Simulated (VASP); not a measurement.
# Ta2H (C222) in VASP: reference runs

Reference runs on Ta2H: the cell as given and a disturbed copy.

Everything below comes from runs of VASP 6.6.1. Logs are shortened: lines on timing, memory, paths and dates and some standing lists are left out, and cuts for length are marked.

### Step 1. The crystal as given

The structure is orthorhombic, space group C222 (No. 21). Conventional cell: a = 3.441 Å, b = 4.743 Å, c = 4.759 Å, α = 90.00°, β = 90.00°, γ = 90.00°. Ta (site symmetry 2) is surrounded by 2 H at 1.93 Å. H (site symmetry 222) is surrounded by 4 Ta at 1.93 Å.

The cell comes from a database or a generator and needn't be the stable form of this composition.

### Step 2. Single point, PBE

Contents of INCAR:

```
PREC     = Accurate       # precision mode
ENCUT    = 520            # plane-wave cutoff, eV
EDIFF    = 1E-7           # SCF threshold, eV
ISMEAR   = -1             # smearing method
SIGMA    = 0.05           # smearing width, eV
LREAL    = F              # projectors in reciprocal space
LASPH    = T              # aspherical terms in the spheres
NELM     = 100            # most SCF steps
ALGO     = Normal         # electronic algorithm
ISIF     = 2              # what is computed and relaxed
LWAVE    = F              # write WAVECAR
LCHARG   = T              # write CHGCAR
GGA      = PE             # functional
LELF     = T              # ELF
LVHAR    = T            
NBANDS   = 18             # bands
```

Contents of KPOINTS:

```
Automatic mesh
0
Gamma
  10 10 6
```

Contents of POSCAR:

```
Ta2H
1.0
    1.7204951073     -2.3714690318      0.0000000000
    1.7204951073      2.3714690318      0.0000000000
    0.0000000000      0.0000000000      4.7585693900
Ta H
2 1
Direct
    0.5000000000      0.0000000000      0.7354302300
    0.0000000000      0.5000000000      0.2645697700
    0.0000000000      0.0000000000      0.0000000000
```

Potentials or basis: VASP PAW PBE potentials, release 64 (Ta_pv, H).

Run with:

```bash
$ cat potpaw_PBE.64/Ta_pv/POTCAR potpaw_PBE.64/H/POTCAR > POTCAR
$ mpirun -np 1 vasp_std > vasp.out
```

OUTCAR:

```text
PREC = Accurate
   ENCUT = 520
   EDIFF = 1E-7
   ISMEAR = -1
   LREAL = F
   LASPH = T
   NELM = 100
   ISIF = 2
   GGA = PE

 ion  position               nearest neighbor table
   1  0.500  0.000  0.735-   3 1.93   3 1.93   2 2.82   2 2.82   2 3.05   2 3.05   2 3.26   2 3.26
                             2 3.46   2 3.46
   2  0.000  0.500  0.265-   3 1.93   3 1.93   1 2.82   1 2.82   1 3.05   1 3.05   1 3.26   1 3.26
                             1 3.46   1 3.46
   3  0.000  0.000  0.000-   1 1.93   2 1.93   2 1.93   1 1.93

  LATTYP: Found a base centered orthorhombic cell.
 ALAT       =     3.4409902146
 B/A-ratio  =     1.3783642986
 C/A-ratio  =     1.3829069812

  Lattice vectors:

 A1 = (   1.7204951073,  -2.3714690318,   0.0000000000)
 A2 = (   1.7204951073,   2.3714690318,   0.0000000000)
 A3 = (   0.0000000000,   0.0000000000,   4.7585693900)

Analysis of symmetry for initial positions (statically):
=====================================================================
 Subroutine PRICEL returns:
 Original cell was already a primitive cell.

 Routine SETGRP: Setting up the symmetry group for a
 base centered orthorhombic supercell.

 Subroutine GETGRP returns: Found  4 space group operations
 (whereof  4 operations were pure point group operations)
 out of a pool of  8 trial point group operations.

The static configuration has the point symmetry D_2 .

Analysis of symmetry for dynamics (positions and initial velocities):
=====================================================================
 Subroutine PRICEL returns:
 Original cell was already a primitive cell.

 Routine SETGRP: Setting up the symmetry group for a
 base centered orthorhombic supercell.

 Subroutine GETGRP returns: Found  4 space group operations
 (whereof  4 operations were pure point group operations)
 out of a pool of  8 trial point group operations.

The dynamic configuration has the point symmetry D_2 .

 Subroutine INISYM returns: Found  4 space group operations
 (whereof  4 operations are pure point group operations),
 and found     1 'primitive' translations

----------------------------------------------------------------------------------------

                                     Primitive cell

  volume of cell :      38.8309

  direct lattice vectors                    reciprocal lattice vectors
     1.720495107 -2.371469032  0.000000000     0.290614020 -0.210839776  0.000000000
     1.720495107  2.371469032  0.000000000     0.290614020  0.210839776  0.000000000
     0.000000000  0.000000000  4.758569390     0.000000000  0.000000000  0.210147193

  length of vectors
     2.929841085  2.929841085  4.758569390     0.359040276  0.359040276  0.210147193

  position of ions in fractional coordinates (direct lattice)
     0.500000000  0.000000000  0.735430230
     0.000000000  0.500000000  0.264569770
     0.000000000  0.000000000  0.000000000

  ion indices of the primitive-cell ions
   primitive index   ion index
                 1           1
                 2           2
                 3           3

----------------------------------------------------------------------------------------

 KPOINTS: Automatic mesh

Automatic generation of k-mesh.
 Grid dimensions read from file:
 generate k-points for:   10   10    6

 Generating k-lattice:

  Cartesian coordinates                     Fractional coordinates (reciprocal lattice)
     0.029061402 -0.021083978  0.000000000     0.100000000  0.000000000  0.000000000
     0.029061402  0.021083978  0.000000000     0.000000000  0.100000000  0.000000000
     0.000000000  0.000000000  0.035024532     0.000000000  0.000000000  0.166666667

  Length of vectors
     0.035904028  0.035904028  0.035024532

  Shift w.r.t. Gamma in fractional coordinates (k-lattice)
     0.000000000  0.000000000  0.000000000

 Subroutine IBZKPT returns following result:
 ===========================================

 Found    124 irreducible k-points:

 Following reciprocal coordinates:
            Coordinates               Weight
  0.000000  0.000000  0.000000      1.000000
  0.100000  0.000000  0.000000      4.000000
  0.200000  0.000000  0.000000      4.000000
  0.300000  0.000000  0.000000      4.000000
  0.400000  0.000000  0.000000      4.000000
  0.500000  0.000000  0.000000      2.000000
[... 16 lines left out ...]
  0.300000  0.300000  0.000000      2.000000
  0.400000  0.300000  0.000000      4.000000
 [... further k-points ...]
   k-points           NKPTS =    124   k-points in BZ     NKDIM =    124   number of bands    NBANDS=     18
   number of dos      NEDOS =    301   number of ions     NIONS =      3
   total plane-waves  NPLWV =  20736
   dimension x,y,z NGX =    24 NGY =   24 NGZ =   36
   dimension x,y,z NGXF=    48 NGYF=   48 NGZF=   72
   ions per type =               2   1
   NGX,Y,Z   is equivalent  to a cutoff of  13.62, 13.62, 12.58 a.u.
   NGXF,Y,Z  is equivalent  to a cutoff of  27.24, 27.24, 25.15 a.u.
 SYSTEM =  unknown system
   PREC   = accura    normal or accurate (medium, high low for compatibility)
   ISTART =      0    job   : 0-new  1-cont  2-samecut
   ICHARG =      2    charge: 1-file 2-atom 10-const
   ISPIN  =      1    spin polarized calculation?
   LNONCOLLINEAR =      F non collinear calculations
   LSORBIT =      F    spin-orbit coupling
   LASPH  =      T    aspherical Exc in radial PAW
   ENCUT  =  520.0 eV  38.22 Ry    6.18 a.u.   5.45  5.45  8.85*2*pi/ulx,y,z
   NELM   =    100;   NELMIN=  2; NELMDL= -5     # of ELM steps
   EDIFF  = 0.1E-06   stopping-criterion for ELM
   LREAL  =      F    real-space projection
   EDIFFG = 0.1E-05   stopping-criterion for IOM
   NSW    =      0    number of steps for IOM
   IBRION =     -1    ionic relax: 0-MD 1-quasi-New 2-CG
   NFREE  =      0    steps in history (QN), initial steepest desc. (CG)
   ISIF   =      2    stress and relaxation
   ISYM   =      2    0-nonsym 1-usesym 2-fastsym
   POTIM  = 0.5000    time-step for ionic-motion
   TEBEG  =    0.0;   TEEND  =   0.0 temperature during run
   PSTRESS=    0.0 pullay stress
   NELECT =      23.0000    total number of electrons
   NUPDOWN=      -1.0000    fix difference up-down
   EMIN   =  10.00;   EMAX   =-10.00  energy-range for DOS
   EFERMI =   0.00;   METHOD = LEGACY
   ISMEAR =    -1;   SIGMA  =   0.05  broadening in eV -4-tet -1-fermi 0-gaus
   EFERMI_NEDOS =   21; number of points for ismear=-14 and -15
   IALGO  =     38    algorithm
   IMIX   =      4    mixing-type and parameters
     AMIX     =   0.40;   BMIX     =  1.00
     AMIX_MAG =   1.60;   BMIX_MAG =  1.00
  volume/ion in A,a.u.               =      12.94        87.35
  Fermi-wavevector in a.u.,A,eV,Ry     =   1.374860  2.598108 25.718261  1.890239
  Thomas-Fermi vector in A             =   2.500248
   LORBIT       =      0    0 simple, 1 ext, 2 COOP (PROOUT), +10 PAW based schemes
   GGA     = PE    functional components
[... 5 lines left out ...]
 non-spin polarized calculation
  energy-cutoff  :      520.00
  volume of cell :       38.83
 maximum number of plane-waves:      1066
 NGX is ok and might be reduce to    24
   NGX = 11   NGY = 11   NGZ = 17

 number of electron      22.9999999 magnetization

 Free energy of the ion-electron system (eV)
  ---------------------------------------------------
  ext. energy  EPLUGINS =         0.00000000
  ---------------------------------------------------
  free energy    TOTEN  =       -27.46695723 eV

  energy without entropy =      -27.45263491  energy(sigma->0) =      -27.45979607

 E-fermi :   5.4523     XC(G=0): -12.4863

 val. band max:        5.4519732675   @ k =   0.1000   0.0000   0.5000
 cond. band min:       5.4556445535   @ k =   0.2000   0.0000   0.0000
 fundamental gap:      0.0036712861
 Fermi energy:         5.4522813920

 k-point     1 :       0.0000    0.0000    0.0000
  band No.  band energies     occupation
      1     -29.0450      2.00000
      2     -28.3695      2.00000
      3     -28.0749      2.00000
      4     -28.0645      2.00000
      5     -28.0424      2.00000
      6     -28.0107      2.00000
[... 10 lines left out ...]
     17       9.6722      0.00000
     18      12.3546      0.00000

 k-point     2 :       0.1000    0.0000    0.0000
  band No.  band energies     occupation
      1     -29.0153      2.00000
      2     -28.4001      2.00000
      3     -28.1198      2.00000
      4     -28.0945      2.00000
      5     -28.0744      2.00000
      6     -28.0290      2.00000
[... 10 lines left out ...]
     17       9.9057      0.00000
     18      12.4701      0.00000

 k-point     3 :       0.2000    0.0000    0.0000
  band No.  band energies     occupation
      1     -28.9317      2.00000
      2     -28.5104      2.00000
      3     -28.2959      2.00000
      4     -28.1577      2.00000
      5     -28.1147      2.00000
      6     -28.0459      2.00000
[... 10 lines left out ...]
     17       9.9500      0.00000
     18      13.0059      0.00000

 k-point     4 :       0.3000    0.0000    0.0000
  band No.  band energies     occupation
      1     -28.8143      2.00000
      2     -28.6787      2.00000
      3     -28.5126      2.00000
      4     -28.2212      2.00000
      5     -28.1497      2.00000
      6     -28.0656      2.00000
[... 375 lines left out ...]
      4     -28.2955      2.00000
      5     -28.1312      2.00000
      6     -28.0667      2.00000
[... 10 lines left out ...]
     17      11.7798      0.00000
     18      12.0167      0.00000

 k-point    23 :       0.3000    0.3000    0.0000
  band No.  band energies     occupation
      1     -28.7183      2.00000
      2     -28.6435      2.00000
      3     -28.5998      2.00000
      4     -28.4636      2.00000
      5     -28.3757      2.00000
      6     -28.3665      2.00000
[... 10 lines left out ...]
     17       9.8954      0.00000
     18      11.5875      0.00000

 k-point    24 :       0.4000    0.3000    0.0000
  band No.  band energies     occupation
      1     -28.8454      2.00000
      2     -28.7233      2.00000
      3     -28.6306      2.00000
      4     -28.5141      2.00000
      5     -28.3713      2.00000
      6     -28.2618      2.00000
[... 10 lines left out ...]
     17      10.4980      0.00000
     18      13.0477      0.00000

 [... further k-points ...]

------------------------ aborting loop because EDIFF is reached ----------------------------------------

  FORCE on cell =-STRESS in cart. coord.  units (eV):
  Direction    XX          YY          ZZ          XY          YZ          ZX
  --------------------------------------------------------------------------------------
  -------------------------------------------------------------------------------------
  Total        0.3124656      0.6749121      0.7141822      0.0000000      0.0000000      0.0000000
  in kB       12.8924502     27.8471332     29.4674336      0.0000000      0.0000000      0.0000000
  external PRESSURE =      23.4023390 kB  Pullay stress =       0.0000000 kB

 VOLUME and BASIS-vectors are now :
 -----------------------------------------------------------------------------
  energy-cutoff  :      520.00
  volume of cell :       38.83
      direct lattice vectors                 reciprocal lattice vectors
     1.720495107 -2.371469032  0.000000000     0.290614020 -0.210839776  0.000000000
     1.720495107  2.371469032  0.000000000     0.290614020  0.210839776  0.000000000
     0.000000000  0.000000000  4.758569390     0.000000000  0.000000000  0.210147193

 POSITION                                       TOTAL-FORCE (eV/Angst)
 -----------------------------------------------------------------------------------
      0.86025     -1.18573      3.49960         0.000000      0.000000      0.000937
      0.86025      1.18573      1.25897        -0.000000      0.000000     -0.000937
      0.00000      0.00000      0.00000         0.000000     -0.000000      0.000000
 -----------------------------------------------------------------------------------
    total drift:                                0.000000     -0.000000      0.000000

  FREE ENERGIE OF THE ION-ELECTRON SYSTEM (eV)
  ---------------------------------------------------
  free  energy   TOTEN  =       -27.4669572292 eV

  energy  without entropy=      -27.4526349050  energy(sigma->0) =      -27.45979607
```

It took 34 s on 1 thread of Intel Xeon Platinum 8488C (Sapphire Rapids), shared host; peak memory 0.2 GiB.

Results:

```
Free energy            : -27.4670 eV
Pressure               : 2.3 GPa
Band gap on the k mesh : none (metal or under the smearing width)
```

Stress tensor (GPa, compression positive):
```
1.29 0.00 0.00
0.00 2.78 0.00
0.00 0.00 2.95
```

Levels at points of the mesh, in eV from the Fermi level:
```tsv
k point	band 8	band 9	band 10	band 11	band 12	band 13	band 14	band 15
(0.00, 0.00, 0.00)	-4.44	-3.13	-0.64	0.20	0.26	0.83	2.98	3.57
(0.50, 0.00, 0.00)	-3.25	-2.64	-1.73	-0.83	-0.80	2.77	2.94	3.91
(0.50, 0.50, 0.00)	-4.44	-3.81	-2.35	-0.15	3.46	3.86	5.76	5.93
(0.00, 0.00, 0.50)	-5.84	-2.19	-1.21	-0.78	0.39	2.26	2.89	3.07
(0.50, 0.00, 0.50)	-4.40	-1.73	-1.62	-0.53	0.86	2.97	3.06	4.18
(0.50, 0.50, 0.50)	-3.01	-2.97	-2.04	0.22	0.26	0.77	1.55	6.05
```

### Step 3. Single point, PBE (atoms moved at random, drawn with an rms of 0.05 Å)

Contents of INCAR:

```
ALGO     = Normal         # electronic algorithm
EDIFF    = 1E-7           # SCF threshold, eV
ENCUT    = 520            # plane-wave cutoff, eV
GGA      = PE             # functional
ISIF     = 2              # what is computed and relaxed
ISMEAR   = -1             # smearing method
LASPH    = True           # aspherical terms in the spheres
LCHARG   = True           # write CHGCAR
LELF     = True           # ELF
LREAL    = False          # projectors in reciprocal space
LVHAR    = True         
LWAVE    = False          # write WAVECAR
NBANDS   = 18             # bands
NELM     = 100            # most SCF steps
PREC     = Accurate       # precision mode
SIGMA    = 0.05           # smearing width, eV
```

Contents of KPOINTS:

```
k-points
0
Gamma
  10 10 6
```

Contents of POSCAR:

```
Ta2H
1.0
    1.7204951073     -2.3714690318      0.0000000000
    1.7204951073      2.3714690318      0.0000000000
    0.0000000000      0.0000000000      4.7585693900
Ta H
2 1
Direct
    0.5043910000     -0.0043220000      0.7427820000
   -0.0330270000      0.4775210000      0.2653760000
   -0.0044960000     -0.0106410000     -0.0015790000
```

Potentials or basis: VASP PAW PBE potentials, release 64 (Ta_pv, H).

Run with:

```bash
$ cat potpaw_PBE.64/Ta_pv/POTCAR potpaw_PBE.64/H/POTCAR > POTCAR
$ mpirun -np 1 vasp_std > vasp.out
```

Wall time 85 s (1 thread of Intel Xeon Platinum 8488C (Sapphire Rapids), shared host); peak memory 0.3 GiB.

It converged, with:

* Free energy: -27.4202 eV
* Pressure: 2.5 GPa
* Largest force: 0.871 eV/Å
* Band gap on the k mesh: none (metal or under the smearing width)

Forces on the atoms (eV/Å):
```
Ta  -0.730  0.244 -0.409
Ta   0.697 -0.206  0.193
H    0.033 -0.037  0.216
```

Stress tensor (GPa, compression positive):
```
 1.12 -0.46 -0.46
-0.46  2.78 -0.12
-0.46 -0.12  3.75
```

Levels at points of the mesh, in eV from the Fermi level:
```csv
k point,band 8,band 9,band 10,band 11,band 12,band 13,band 14,band 15,band 16,band 17
"(0.00, 0.00, 0.00)",-4.42,-3.13,-0.54,0.22,0.28,0.78,3.01,3.58,3.66,4.20
"(0.50, 0.00, 0.00)",-3.25,-2.62,-1.62,-0.91,-0.72,2.73,3.06,3.78,4.10,7.19
"(0.00, 0.50, 0.00)",-3.23,-2.53,-1.70,-0.92,-0.72,2.63,3.14,3.75,4.15,7.26
"(0.50, 0.50, 0.00)",-4.42,-3.77,-2.30,-0.10,3.34,3.93,5.78,5.90,6.01,6.03
"(0.00, 0.00, 0.50)",-5.79,-2.15,-1.14,-0.76,0.21,2.47,2.80,3.09,3.15,3.37
"(0.50, 0.00, 0.50)",-4.37,-1.74,-1.60,-0.52,0.88,3.00,3.10,4.12,4.26,6.68
"(0.00, 0.50, 0.50)",-4.38,-1.74,-1.59,-0.48,0.87,2.98,3.09,4.13,4.22,6.61
"(0.50, 0.50, 0.50)",-3.00,-2.95,-1.96,0.08,0.26,0.98,1.65,6.16,6.40,6.54
```
